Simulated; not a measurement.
**LuAl2Ge2 (P-3m1): how the settings move a single-point run**

Question: which choices in the input matter for LuAl2Ge2 (P-3m1)?

Computed with an electronic-structure code (reference: DFT r2SCAN, scalar-relativistic, plane waves, PAW, unless a step's input says otherwise).

## Step 1: The system as given

It takes space group P-3m1 (No. 164, trigonal). Conventional cell: a = 4.224 Å, b = 4.224 Å, c = 6.465 Å, α = 90.00°, β = 90.00°, γ = 120.00°. Around Lu (site symmetry -3m) lie 6 Ge at 2.94 Å and 6 Al at 3.34 Å. Around Al (site symmetry 3m) lie 4 Ge at 2.52 to 2.55 Å. Around Ge (site symmetry 3m) lie 4 Al at 2.52 to 2.55 Å.

As a file:

```
Lu Al Ge
1.0
     4.22352    0.00000    0.00000
    -2.11176    3.65767    0.00000
     0.00000    0.00000    6.46520
Lu Al Ge
1 2 2
Direct
  0.00000 0.00000 0.00000
  0.33333 0.66667 0.64756
  0.66667 0.33333 0.35244
  0.33333 0.66667 0.25292
  0.66667 0.33333 0.74708
```

## Step 2: Reference

Contents of input.yaml:

```yaml
crystal:
  lattice:
    - [4.2235150878, 0.0, 0.0]
    - [-2.1117575439, 3.6576713593, 0.0]
    - [0.0, 0.0, 6.4652000088]
  atoms:
    - { symbol: Lu, position: [0.0, 0.0, 0.0] }
    - { symbol: Al, position: [0.3333333333, 0.6666666667, 0.6475630584] }
    - { symbol: Al, position: [0.6666666667, 0.3333333333, 0.3524369416] }
    - { symbol: Ge, position: [0.3333333333, 0.6666666667, 0.2529162793] }
    - { symbol: Ge, position: [0.6666666667, 0.3333333333, 0.7470837207] }
basis:
  ecutwfc: 500
  ecutrho_ratio: 4
kpoints:
  mp_grid: { grid: [8, 8, 6] }
  band_path:
    path:
      - [[0.0, 0.0, 0.0], [0.5, 0.0, 0.0], [0.33333333, 0.33333333, 0.0], [0.0, 0.0, 0.0], [0.0, 0.0, 0.5], [0.5, 0.0, 0.5], [0.33333333, 0.33333333, 0.5], [0.0, 0.0, 0.5]]
      - [[0.5, 0.0, 0.5], [0.5, 0.0, 0.0]]
      - [[0.33333333, 0.33333333, 0.5], [0.33333333, 0.33333333, 0.0]]
    npoints: 14
hamiltonian:
  xc: r2scan
scf:
  occupations: { method: gaussian, width: 0.05 }
  n_extra_bands: 21
output:
  forces: true
  stress: true
  eigenvalues: true
  populations: true
  hubbard: { sites: [{ species: Lu, l: f }] }
  dos: { projected: true, de: 0.02, nscf_kmesh: { grid: [12, 12, 9] } }
  bader: true
  write_density: true
  write_potential: true
  elf: true
  volumetric_format: npy
```

The run is started by

```console
$ dft run input.yaml --threads 4 --pin off --max-ram 8192MiB --backend cpu --events-out ev --progress --plain --runs-dir out
```

## Step 3: Variant: dr2_threshold 1.0e-08

Contents of input.yaml:

```yaml
crystal:
  lattice:
    - [4.223515087799, 0.0, 0.0]
    - [-2.1117575439, 3.657671359301, 0.0]
    - [0.0, 0.0, 6.4652000088]
  atoms:
    - { symbol: Lu, position: [0.0, 0.0, 0.0] }
    - { symbol: Al, position: [0.3333333333333, 0.6666666666667, 0.6475630584] }
    - { symbol: Al, position: [0.6666666666667, 0.3333333333333, 0.3524369416] }
    - { symbol: Ge, position: [0.3333333333333, 0.6666666666667, 0.2529162793] }
    - { symbol: Ge, position: [0.6666666666667, 0.3333333333333, 0.7470837207] }
basis:
  ecutwfc: 500
  ecutrho_ratio: 4
kpoints:
  mp_grid: { grid: [8, 8, 6] }
hamiltonian:
  xc: r2scan
scf:
  occupations: { method: gaussian, width: 0.05 }
  convergence: { dr2_threshold: 1.0e-08 }
output:
  forces: true
  stress: true
```

## Step 4: Changed: mp_grid.grid [10, 10, 8]

Contents of input.yaml:

```yaml
crystal:
  lattice:
    - [4.223515087799, 0.0, 0.0]
    - [-2.1117575439, 3.657671359301, 0.0]
    - [0.0, 0.0, 6.4652000088]
  atoms:
    - { symbol: Lu, position: [0.0, 0.0, 0.0] }
    - { symbol: Al, position: [0.3333333333333, 0.6666666666667, 0.6475630584] }
    - { symbol: Al, position: [0.6666666666667, 0.3333333333333, 0.3524369416] }
    - { symbol: Ge, position: [0.3333333333333, 0.6666666666667, 0.2529162793] }
    - { symbol: Ge, position: [0.6666666666667, 0.3333333333333, 0.7470837207] }
basis:
  ecutwfc: 500
  ecutrho_ratio: 4
kpoints:
  mp_grid: { grid: [10, 10, 8] }
hamiltonian:
  xc: r2scan
scf:
  occupations: { method: gaussian, width: 0.05 }
output:
  forces: true
  stress: true
```

## Step 5: Changed: preconditioner resta, eigensolver.kind davidson

Contents of input.yaml:

```yaml
crystal:
  lattice:
    - [4.223515087799, 0.0, 0.0]
    - [-2.1117575439, 3.657671359301, 0.0]
    - [0.0, 0.0, 6.4652000088]
  atoms:
    - { symbol: Lu, position: [0.0, 0.0, 0.0] }
    - { symbol: Al, position: [0.3333333333333, 0.6666666666667, 0.6475630584] }
    - { symbol: Al, position: [0.6666666666667, 0.3333333333333, 0.3524369416] }
    - { symbol: Ge, position: [0.3333333333333, 0.6666666666667, 0.2529162793] }
    - { symbol: Ge, position: [0.6666666666667, 0.3333333333333, 0.7470837207] }
basis:
  ecutwfc: 500
  ecutrho_ratio: 4
kpoints:
  mp_grid: { grid: [8, 8, 6] }
hamiltonian:
  xc: r2scan
scf:
  occupations: { method: gaussian, width: 0.05 }
  mixing: { preconditioner: resta }
  eigensolver: { kind: davidson }
output:
  forces: true
  stress: true
```

## Step 6: Variant: ecutwfc 550 eV

Contents of input.yaml:

```yaml
crystal:
  lattice:
    - [4.223515087799, 0.0, 0.0]
    - [-2.1117575439, 3.657671359301, 0.0]
    - [0.0, 0.0, 6.4652000088]
  atoms:
    - { symbol: Lu, position: [0.0, 0.0, 0.0] }
    - { symbol: Al, position: [0.3333333333333, 0.6666666666667, 0.6475630584] }
    - { symbol: Al, position: [0.6666666666667, 0.3333333333333, 0.3524369416] }
    - { symbol: Ge, position: [0.3333333333333, 0.6666666666667, 0.2529162793] }
    - { symbol: Ge, position: [0.6666666666667, 0.3333333333333, 0.7470837207] }
basis:
  ecutwfc: "550 eV"
  ecutrho_ratio: 4
kpoints:
  mp_grid: { grid: [8, 8, 6] }
hamiltonian:
  xc: r2scan
scf:
  occupations: { method: gaussian, width: 0.05 }
output:
  forces: true
  stress: true
```

What does the calculation give? Wanted: for each run, ending; energy change; pressure; gap; force.

**Answer**, as computed:

```tsv
run	ending	energy change	pressure (GPa)	gap (eV)	force (eV/Å)	cycles	time
reference	converged	0	0.0	0.00	0.00	10	31 s
1: dr2_threshold 1.0e-08	converged	0.0 meV/atom	0.0	0.00	0.00	11	5 s
2: mp_grid.grid [10, 10, 8]	converged	-6.3 meV/atom	-0.1	0.00	0.01	10	8.4 s
3: preconditioner resta, eigensolver.kind davidson	converged	0.0 meV/atom	0.0	0.00	0.00	8	5.1 s
4: ecutwfc 550 eV	converged	-0.5 meV/atom	0.0	0.00	0.00	10	5.8 s
```

Times don't compare one to one where runs were asked for different outputs or read a saved state (see the inputs); cycles may leave out searches for a lower state.

Residual by cycle in the longest SCF loop of each run; runs are numbered as in the table. The quantity is the density residual dr2, in eV.

```tsv
cycle	reference	run 1	run 2	run 3	run 4
1	0.0629	0.0631	0.0616	0.0626	0.0634
2	0.0238	0.0224	0.0217	0.0561	0.0223
3	0.0127	0.0121	0.0117	0.00617	0.0121
4	0.00209	0.00235	0.00217	9.1e-4	0.00232
5	1.1e-4	1.3e-4	1.0e-4	1.5e-4	1.2e-4
6	3.8e-5	4.5e-5	3.9e-5	1.1e-5	4.9e-5
7	5.7e-6	7.0e-6	5.8e-6	6.2e-7	6.9e-6
8	9.2e-7	1.2e-6	1.0e-6	7.1e-8	1.3e-6
9	3.6e-8	4.5e-8	3.9e-8	-	4.2e-8
10	7.4e-9	7.2e-9	6.2e-9	-	6.2e-9
11	-	1.4e-9	-	-	-
```

Of the converged runs whose energies compare with the reference's, «mp_grid.grid [10, 10, 8]» moves the energy most (-6.3 meV/atom). The pressure spans -0.1 to 0.0 GPa over the reference and the converged variants.

Run times: 5 timed runs behind this (inputs of 5 atoms) needed 5 to 31 s of wall time each (median 5.8 s), on 4 threads of Intel Xeon Platinum 8488C (Sapphire Rapids). Of these: r2SCAN single point, 31 s. The hosts were shared, so the times are rough. The program was a development build.
